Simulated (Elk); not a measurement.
# Bands of AgPt

```
Ag Pt
1.0
     1.39767    0.80695    4.74650
    -1.39767    0.80695    4.74650
     0.00000   -1.61389    4.74650
Ag Pt
1 1
Cartesian
  0.0000 0.0000 0.0000
  0.0000 0.0000 7.1197
```

Atom numbers follow the list: Ag1, Pt2.

Structure from Materials Project entry mp-1229015 (possibly hypothetical), not relaxed further.

Spin polarisation is left out, and whether a magnetic state lies lower isn't shown here.

Spin–orbit coupling is left out, though it moves levels of the heavy atoms by tenths of an eV or more.

Theory: DFT, PBE, all-electron APW+lo, Dirac cores, scalar-relativistic bands (Elk 11.2.3 with local patches).

The runs use a Γ-centred 14×14×14 k mesh, Fermi–Dirac smearing of 0.0272 eV, R·Kmax = 8 on the mean sphere radius, lmax = 10, no spin polarisation; no run of a second program bears this one out, and levels, gaps and moments can depend on Elk's basis and start.

Points in fractions of the reciprocal vectors of this cell: Γ (0, 0, 0), T (0.5, 0.5, 0.5), H2 (0.814, 0.186, 0.5), H0 (0.5, -0.186, 0.186), L (0.5, 0, 0), S0 (0.343, -0.343, 0), S2 (0.657, 0, 0.343), F (0.5, 0, 0.5). The path joins them by straight lines in the order Γ–T–H2–H0–L–Γ–S0–S2–F; legs that retrace an earlier one aren't tabulated. Energies are in eV from the Fermi level.

**Question.** List the levels at L between -14 and 8 eV.

**Answer.** -5.95, -5.53, -5.22, -4.27, -3.95, -3.56, -2.70, -2.36, -1.41, 0.64, 1.79, 3.22, 6.85, 7.34.

**Question.** List the levels at Γ between -14 and 8 eV.

**Answer.** -8.63, -6.36, -4.47 (×2), -4.02, -3.64 (×2), -2.38 (×2), -0.39 (×2), -0.32, 4.62.

**Question.** List the levels at H2 between -14 and 8 eV.

**Answer.** -5.44, -5.15, -4.87, -4.71, -4.28, -2.98, -2.65, -2.29, -1.73, -0.69, 4.73, 4.81, 5.99, 6.28.

**Question.** What is the band gap?

**Answer.** none: with an odd electron count and no spin polarisation the bands can't all be full, a metal in this set-up (spin order or a larger cell could open a gap).

The Elk run behind this (2 atoms in its input) needed 6.1 min of wall time on one thread (processor not recorded).
